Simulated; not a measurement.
Input file:

```yaml
crystal:
  lattice:
    - [4.2172992476, 0.0, 0.0]
    - [-2.1086496238, 3.6522882838, 0.0]
    - [0.0, 0.0, 6.668893038]
  atoms:
    - { symbol: Mg, position: [0.0, 0.0, 0.0] }
    - { symbol: Mg, position: [0.3333333333, 0.6666666667, 0.6420014588] }
    - { symbol: Mg, position: [0.6666666667, 0.3333333333, 0.3579985412] }
    - { symbol: As, position: [0.3333333333, 0.6666666667, 0.2330813608] }
    - { symbol: As, position: [0.6666666667, 0.3333333333, 0.7669186392] }
basis:
  ecutwfc: 500
kpoints:
  mp_grid: { grid: [9, 9, 4] }
hamiltonian:
  xc: r2scan
scf:
  occupations: { method: gaussian, width: 0.02 }
output:
  forces: true
  stress: true
  eigenvalues: true
relax:
  adjacent_minimum: "off"
  f_tol: 0.01
  max_steps: 30
  cell: { stress_tol: 0.1, fix: [volume] }
```

Launched with
```bash
dft run input.yaml --threads 1 --pin off --max-ram 2560MiB --backend cpu --events-out ev --progress --plain --runs-dir out
```

These are results of an electronic-structure code, DFT r2SCAN, scalar-relativistic, plane waves, PAW, not measurements.

From the run's log, abridged:

```
Pseudopotentials: kind: paw
Pseudopotential: Mg, paw, valence charge 10, recommended cutoff 500 eV (meta_gga)
Pseudopotential: As, paw, valence charge 15, recommended cutoff 500 eV (meta_gga)
Functional definition: r2SCAN
Crystal: 5 atoms, lattice volume = 102.720 Å³
Basis set: ecut = 500 eV, 2647 PW (Γ), exchange–correlation on 128×128×200 points (64 copies of the dense FFT grid, shifted against one another)
Bands: 36, of which v1, the nominal top of the filled ones, is band 30 counted from 1 (29 counted from 0)
Symmetry: 12 space group operations
Space group: P-3m1 (ITA 164), of the structure as read, at distance tolerance 4.7e-5 Å
k-points: 43 of 324
Initial density: superposition of atomic densities (neutral atoms: chi_scale 0, normalization atom), corrected by the library's trained network
Initial wavefunctions: pseudopotential atomic-orbital guess
Functional: x = r2scan, c = r2scan; τ floored in thin density (d = 2e-4 eV/Å³)
SCF iter   1: F=—  HF=-15512.092616 eV  |F-HF|=—  |Δ(HF+E_count)|=         —  Δρ=6.55e-3  dr2=2.96e-2  dr2_τ=1.10e-2  ethr=1.77e-3  ⟨swp⟩=6.8  Hψ=6033  notcnv=0
SCF iter   2: F=—  HF=-15512.173285 eV  |F-HF|=—  |Δ(HF+E_count)|=   8.07e-2  Δρ=3.08e-3  dr2=1.05e-2  dr2_τ=1.33e-4  ethr=4.94e-5  ⟨swp⟩=3.0  Hψ=3547  notcnv=0  defer=69
SCF iter   3: F=—  HF=-15512.173670 eV  |F-HF|=—  |Δ(HF+E_count)|=   3.85e-4  Δρ=1.13e-3  dr2=1.91e-3  dr2_τ=2.88e-5  ethr=1.74e-5  ⟨swp⟩=3.0  Hψ=2958  notcnv=0  defer=69
SCF iter   4: F=—  HF=-15512.173770 eV  |F-HF|=—  |Δ(HF+E_count)|=   9.97e-5  Δρ=3.15e-4  dr2=9.15e-5  dr2_τ=2.51e-6  ethr=3.18e-6  ⟨swp⟩=2.9  Hψ=2420  notcnv=0  defer=69
SCF iter   5: F=—  HF=-15512.173774 eV  |F-HF|=—  |Δ(HF+E_count)|=   4.10e-6  Δρ=1.25e-4  dr2=1.56e-5  dr2_τ=1.87e-7  ethr=1.52e-7  ⟨swp⟩=2.0  Hψ=2179  notcnv=0  defer=69
SCF iter   6: F=—  HF=-15512.173780 eV  |F-HF|=—  |Δ(HF+E_count)|=   6.60e-6  Δρ=1.70e-5  dr2=4.19e-7  dr2_τ=2.58e-9  ethr=2.60e-8  ⟨swp⟩=2.0  Hψ=2649  notcnv=0  defer=69
SCF iter   7: F=-15512.173781 eV  HF=-15512.173781 eV  |F-HF|=1.51e-8  |Δ(HF+E_count)|=   2.29e-7  Δρ=3.36e-6  dr2=1.51e-8  dr2_τ=1.50e-10  ethr=1.67e-10  ⟨swp⟩=9.2  Hψ=7158  notcnv=0
SCF 1 converged in 7 iterations: F = -15512.173781 eV  dr2 = 1.51e-8
relax step   1: F+E_penalty+E_count = -15512.17378053 eV  Δ(F+E_penalty+E_count) = +0.000e0 eV  max|allowed force component| = 8.110e-2 eV/Å  Δτ_max = 0.0000 Å  P = +1.986 GPa  Ω = 102.720 Å³  fix = [volume]  reactions: volume +1.986 GPa (7 SCF iters, dr2 threshold 1.00e-7 eV, accepted)
Basis set: ecut = 500 eV, 2635 PW (Γ), exchange–correlation on 128×128×200 points (64 copies of the dense FFT grid, shifted against one another)
Initial density: handed on by an earlier stage of this run
Initial wavefunctions: those handed on with the density
SCF iter   1: F=—  HF=-15512.173458 eV  |F-HF|=—  |Δ(HF+E_count)|=         —  Δρ=9.58e-4  dr2=6.14e-4  dr2_τ=1.51e-3  ethr=1.09e-6  ⟨swp⟩=2.2  Hψ=7404  notcnv=0
SCF iter   2: F=—  HF=-15512.174200 eV  |F-HF|=—  |Δ(HF+E_count)|=   7.42e-4  Δρ=5.64e-4  dr2=2.03e-4  dr2_τ=4.14e-6  ethr=1.02e-6  ⟨swp⟩=2.0  Hψ=2150  notcnv=0
SCF iter   3: F=—  HF=-15512.174210 eV  |F-HF|=—  |Δ(HF+E_count)|=   1.02e-5  Δρ=6.34e-5  dr2=6.05e-6  dr2_τ=1.24e-7  ethr=3.38e-7  ⟨swp⟩=2.0  Hψ=1861  notcnv=0
SCF iter   4: F=—  HF=-15512.174215 eV  |F-HF|=—  |Δ(HF+E_count)|=   4.68e-6  Δρ=3.01e-5  dr2=1.38e-6  dr2_τ=1.58e-8  ethr=1.01e-8  ⟨swp⟩=2.0  Hψ=2322  notcnv=0
SCF iter   5: F=-15512.174216 eV  HF=-15512.174216 eV  |F-HF|=8.34e-8  |Δ(HF+E_count)|=   7.54e-7  Δρ=1.02e-5  dr2=1.50e-7  dr2_τ=1.78e-9  ethr=6.85e-10  ⟨swp⟩=6.3  Hψ=6462  notcnv=0
SCF 2 converged in 5 iterations: F = -15512.174216 eV  dr2 = 1.50e-7
relax step   2: F+E_penalty+E_count = -15512.17421555 eV  Δ(F+E_penalty+E_count) = -4.350e-4 eV  max|allowed force component| = 5.440e-2 eV/Å  Δτ_max = 0.0172 Å  P = +1.811 GPa  Ω = 102.720 Å³  energy of the carried Pulay correction = -7.687e-18 eV  fix = [volume]  reactions: volume +1.811 GPa (5 SCF iters, dr2 threshold 4.11e-7 eV, accepted)
SCF iter   1: F=—  HF=-15512.174421 eV  |F-HF|=—  |Δ(HF+E_count)|=         —  Δρ=4.92e-4  dr2=2.07e-4  dr2_τ=4.58e-4  ethr=3.49e-7  ⟨swp⟩=2.0  Hψ=7246  notcnv=0
SCF iter   2: F=—  HF=-15512.174827 eV  |F-HF|=—  |Δ(HF+E_count)|=   4.06e-4  Δρ=2.82e-4  dr2=4.78e-5  dr2_τ=1.75e-6  ethr=3.45e-7  ⟨swp⟩=2.0  Hψ=2935  notcnv=0
SCF iter   3: F=—  HF=-15512.174835 eV  |F-HF|=—  |Δ(HF+E_count)|=   7.78e-6  Δρ=4.15e-5  dr2=1.68e-6  dr2_τ=5.97e-8  ethr=7.97e-8  ⟨swp⟩=2.0  Hψ=2795  notcnv=0
SCF iter   4: F=—  HF=-15512.174837 eV  |F-HF|=—  |Δ(HF+E_count)|=   1.78e-6  Δρ=1.24e-5  dr2=2.20e-7  dr2_τ=1.91e-9  ethr=3.08e-10  ⟨swp⟩=6.9  Hψ=6629  notcnv=0
SCF iter   5: F=-15512.174837 eV  HF=-15512.174837 eV  |F-HF|=5.79e-8  |Δ(HF+E_count)|=   1.30e-7  Δρ=4.45e-6  dr2=3.21e-8  dr2_τ=4.69e-10  ethr=3.08e-10  ⟨swp⟩=5.0  Hψ=6002  notcnv=0
SCF 3 converged in 5 iterations: F = -15512.174837 eV  dr2 = 3.21e-8
relax step   3: F+E_penalty+E_count = -15512.17483699 eV  Δ(F+E_penalty+E_count) = -6.214e-4 eV  max|allowed force component| = 6.111e-3 eV/Å  Δτ_max = 0.0065 Å  P = +1.878 GPa  Ω = 102.720 Å³  energy of the carried Pulay correction = -7.687e-18 eV  fix = [volume]  reactions: volume +1.878 GPa (5 SCF iters, dr2 threshold 1.85e-7 eV, accepted)
Initial wavefunctions: pseudopotential atomic-orbital guess (no wavefunctions were taken with the density)
SCF iter   1: F=—  HF=-15512.174833 eV  |F-HF|=—  |Δ(HF+E_count)|=         —  Δρ=6.82e-6  dr2=3.34e-8  dr2_τ=2.72e-9  ethr=4.93e-8  ⟨swp⟩=3.7  Hψ=10250  notcnv=0
SCF iter   2: F=—  HF=-15512.174833 eV  |F-HF|=—  |Δ(HF+E_count)|=   3.27e-7  Δρ=3.61e-6  dr2=1.05e-8  dr2_τ=1.33e-9  ethr=5.57e-11  ⟨swp⟩=3.3  Hψ=3268  notcnv=0
SCF iter   3: F=—  HF=-15512.174833 eV  |F-HF|=—  |Δ(HF+E_count)|=   7.16e-8  Δρ=2.05e-6  dr2=4.65e-9  dr2_τ=2.76e-10  ethr=1.75e-11  ⟨swp⟩=2.0  Hψ=1654  notcnv=0
SCF iter   4: F=-15512.174833 eV  HF=-15512.174833 eV  |F-HF|=1.76e-9  |Δ(HF+E_count)|=   1.98e-8  Δρ=4.12e-7  dr2=4.63e-11  dr2_τ=2.49e-11  ethr=1.00e-12  ⟨swp⟩=3.7  Hψ=6416  notcnv=0
SCF 4 converged in 4 iterations: F = -15512.174833 eV  dr2 = 4.63e-11
SCF converged after 4 iterations
Free energy (F): -15512.174833 eV
Harris-Foulkes:  -15512.174833 eV  (|F-HF|=1.76e-9)
Internal energy: -15512.174833 eV  (E = F + TS)
E sigma→0 (E₀):  -15512.174833 eV
Fermi energy:    8.489847 eV
--- Per-component energies (eV) ---
  E_band       = -1574.413032
  E_kinetic    = 437.182823
  E_local      = -8325.552551  (includes V_loc(G=0)·N_el)
  E_nonlocal   = -1053.274788
  E_hartree    = 3666.276777
  E_xc         = -232.897261
  E_vxc        = -290.581064  (∫ρ·V_xc dr)
  E_paw        = -4584.754141  (= ΣΔE_a)
  E_vpaw       = 308.909052  (= ΣTr[D̂ρ^β])
  E_aug_tail   = -0.000016  (compensation charges beyond the density's cutoff)
  E_vtau       = 16.350114  (kinetic-family band-sum trace: ∫τ·v_τ [+ j·A + Jᵃ·Aᵃ] dr)
  E_ewald      = -5416.162236
  E_core_change = -2.993440  (= ΣΔE_core)
  E_smearing   =  0.000000  (= −TS)
--- Forces (eV/Å), atoms counted from 1 ---
  atom   1  Mg     0.00000000     0.00000000     0.00000000
  atom   2  Mg     0.00000000     0.00000000    -0.00608823
  atom   3  Mg     0.00000000     0.00000000     0.00608823
  atom   4  As     0.00000000     0.00000000     0.00327047
  atom   5  As     0.00000000     0.00000000    -0.00327047
--- Stress (GPa, compression-positive) ---
        1.897572       0.000000       0.000000
        0.000000       1.897572       0.000000
        0.000000       0.000000       1.837398
  P = ⅓ Tr σ = 1.8775 GPa (18.775 kbar)
--- Band table (eV; the first three rows and the last of 43) ---
  k-point 0: bands = ["-71.6190", "-70.8046", "-70.8022", "-36.7220", "-36.7118", "-36.7118", "-35.9163", "-35.9106", "-35.9106", "-35.9043", "-35.9007", "-35.9007", "-27.2991", "-27.2991", "-27.2990", "-27.2990", "-27.2956", "-27.2955", "-27.2876", "-27.2876", "-27.2866", "-27.2866", "-4.1964", "-2.8888", "2.6231", "6.5378", "6.5378", "7.2539", "7.2539", "7.7946", "9.6398", "10.1156", "12.2427", "12.2427", "13.1721", "13.4574"]
  k-point 1: bands = ["-71.6189", "-70.8046", "-70.8021", "-36.7220", "-36.7118", "-36.7118", "-35.9163", "-35.9106", "-35.9106", "-35.9043", "-35.9007", "-35.9007", "-27.2991", "-27.2991", "-27.2989", "-27.2989", "-27.2956", "-27.2955", "-27.2876", "-27.2876", "-27.2866", "-27.2866", "-4.0523", "-3.1405", "3.1976", "6.4624", "6.6353", "6.6353", "7.1433", "7.1433", "10.2521", "10.5524", "12.0514", "12.0514", "13.0344", "13.0344"]
  k-point 2: bands = ["-71.6189", "-70.8046", "-70.8021", "-36.7220", "-36.7118", "-36.7118", "-35.9163", "-35.9106", "-35.9106", "-35.9043", "-35.9007", "-35.9007", "-27.2991", "-27.2991", "-27.2989", "-27.2989", "-27.2956", "-27.2954", "-27.2876", "-27.2876", "-27.2866", "-27.2866", "-3.7263", "-3.5652", "4.5947", "4.6676", "6.8695", "6.8695", "6.8953", "6.8953", "10.4651", "10.9181", "11.9826", "11.9826", "12.6324", "12.6324"]
  k-point 42: bands = ["-71.6189", "-70.8033", "-70.8033", "-36.7219", "-36.7123", "-36.7123", "-35.9160", "-35.9160", "-35.9128", "-35.9005", "-35.9005", "-35.8996", "-27.2993", "-27.2993", "-27.2993", "-27.2988", "-27.2950", "-27.2950", "-27.2873", "-27.2869", "-27.2869", "-27.2866", "-2.6914", "-2.6914", "3.3006", "3.3006", "3.6720", "4.1151", "6.7798", "6.7798", "10.8449", "10.8449", "11.4632", "12.0415", "13.8625", "14.6427"]
--- Relaxed structure (3 steps of the walk, 3 accepted, 1 SCFs on fresh bases) ---
  F+E_penalty+E_count = -15512.17483346 eV   max|allowed force component| = 6.088e-3 eV/Å   (the final SCF, on the basis selected at the relaxed cell)
  cell:  # Å, volume = 102.7196 Å³
    - [4.22162928, 0.0, 0.0]
    - [-2.11081464, 3.65603820, 0.0]
    - [0.0, 0.0, 6.65521975]
  atoms:
    - { symbol: Mg, position: [0.0, 0.0, 0.0] }
    - { symbol: Mg, position: [0.33333333, 0.66666666, 0.64208417] }
    - { symbol: Mg, position: [0.66666666, 0.33333333, 0.35791582] }
    - { symbol: As, position: [0.33333333, 0.66666666, 0.23147826] }
    - { symbol: As, position: [0.66666666, 0.33333333, 0.76852173] }
```

The relaxation met its thresholds.

The run took 49 s on 1 thread of Intel(R) Xeon(R) Platinum 8488C (Sapphire Rapids), on a shared host, peak memory 0.72 GiB.